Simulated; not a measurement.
Runs of the program on KCl (Sylvite). It takes space group Fm-3m (No. 225, cubic). Conventional cell: a = 6.293 Å, b = 6.293 Å, c = 6.293 Å, α = 90.00°, β = 90.00°, γ = 90.00°. Around K (site symmetry m-3m) lie 6 Cl at 3.15 Å. Around Cl (site symmetry m-3m) lie 6 K at 3.15 Å.

| task | level | potentials or basis | k mesh | cutoff (eV) | basis error allowed | gap on the mesh (eV) | pressure (GPa) | V0 of scaled cells (Å³/atom) | B0 (GPa) |
| --- | --- | --- | --- | --- | --- | --- | --- | --- | --- |
| band structure | PBEsol | all-electron LAPW, scalar-relativistic | 7 × 7 × 7 | 140 | 0.001 eV/atom | (c) | (b) | - | - |
| band structure | r2SCAN | all-electron LAPW, scalar-relativistic | 7 × 7 × 7 | 139 | 0.001 eV/atom | 5.83 | (d) | - | - |
| equation of state | r2SCAN | all-electron LAPW, scalar-relativistic | 7 × 7 × 7 | - | 0.001 eV/atom | - | - | (a) | 19 |
| equation of state | PBE | all-electron LAPW, scalar-relativistic | 7 × 7 × 7 | - | 0.0005 eV/atom | - | - | 32.49 | 16 |
| band structure | PBE | all-electron LAPW, scalar-relativistic | 7 × 7 × 7 | 139 | 0.001 eV/atom | 5.19 | 0.8 | - | - |
| single point | PBE | all-electron PAW datasets made for the crystal | 6 × 6 × 6 | 220 | - | 5.19 | 0.8 | - | - |
| single point | HSE06 | all-electron PAW datasets made for the crystal | 6 × 6 × 6 | 250 | - | 6.50 | - | - | - |
| single point | PBE0 | all-electron PAW datasets made for the crystal | 6 × 6 × 6 | 250 | - | 7.24 | - | - | - |
| band structure | LDA | all-electron LAPW, scalar-relativistic | 7 × 7 × 7 | 139 | 0.001 eV/atom | 4.74 | -2.0 | - | - |
| equation of state | PBEsol | all-electron LAPW, scalar-relativistic | 7 × 7 × 7 | - | 0.001 eV/atom | - | - | 30.42 | 18 |

Alike in all rows: no spin polarisation; cell as given; smearing fermi-dirac 0.05 eV.

Q: Estimate the missing entries.

A: (a) 31.13; (b) -0.4; (c) 5.03; (d) 0.0.

A k mesh can miss the band edges.

Not every run made on this cell is shown here.

Run times: 10 timed runs behind this (inputs of 2 atoms) took 4.1 to 99 s of wall time each (median 18 s), on one thread of various AMD EPYC, Arm Neoverse and Intel Xeon processors. For example: PBE single point, 4.1 s; PBE band structure, 11 s; r2SCAN band structure, 13 s; PBE equation of state, 24 s; r2SCAN equation of state, 33 s; HSE06 single point, 99 s. Launch command of the longest: `dft run input.yaml --threads 1 --pin off --max-ram 3072MiB --backend cpu --events-out ev --progress --plain --runs-dir out`. Each time covers all that its run computed. The hosts were shared, so the times are rough. The program was a development build.
